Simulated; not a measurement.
**Donors, acceptors and traps in ZrO₂ (I4_1/amd)**

Plane-wave DFT, PBE, scalar-relativistic PAW potentials, cutoff 420 eV, no spin-orbit coupling; collinear spin where a cell may carry moments. Host ZrO₂ (I4_1/amd)*, Kohn–Sham gap 3.90 eV. Supercells of the given numbers of host atoms, atoms relaxed at the host's cell, one site and start each; cells this small leave errors of tenths of an eV. Charged cells carry image-charge and alignment terms; levels count from the valence band top. A star marks a structure that wasn't matched here to a measured phase, so it may never have been made and needn't be stable; unstarred phases aren't always the most stable ones.

```csv
defect,host atoms,levels between neighbouring charges (eV)
N on an O site (e),30,"(+1/0) at the valence top, (0/-1) 1.13"
Ti on a Zr site (a),30,"(+1/0) at the valence top, (0/-1) 3.74"
O vacancy (site e),30,"(+2/+1) 2.95, (+1/0) 3.30"
```

**Question.** Which charge does each defect take with the Fermi level 0.1 eV inside either band edge, and what does it do to the carriers?

**Answer.** A charge q is lowest where E(q) + qE_F is least, so a level marks the Fermi energy at which two charges cost the same; where a level to a lower charge lies under the one before it, the charge between is skipped.
- N on an O site (e): 0 near the valence top, -1 near the conduction bottom; deep acceptor.
- Ti on a Zr site (a): 0 near the valence top, -1 near the conduction bottom; deep acceptor (the potential alignment is flagged as doubtful, which leaves tenths of an eV).
- O vacancy (site e): +2 near the valence top, 0 near the conduction bottom; deep donor (the potential alignment is flagged as doubtful, which leaves tenths of an eV).

Only the charges computed compete, so others of either sign may be missing and a defect may be amphoteric. A level outside the gap means that the carrier costs less in a host band than on the defect. Shallow levels can't be resolved in cells this small, and a functional that widens the gap moves the band edges away from deep levels, so a level near an edge here may be deep in the real crystal.

Cost: about 64 core-minutes for the runs cited, on Intel Xeon Platinum 8259CL (Skylake/Cascade Lake), Intel Xeon 6975P-C (Granite Rapids), Arm Neoverse V1 (shared hosts).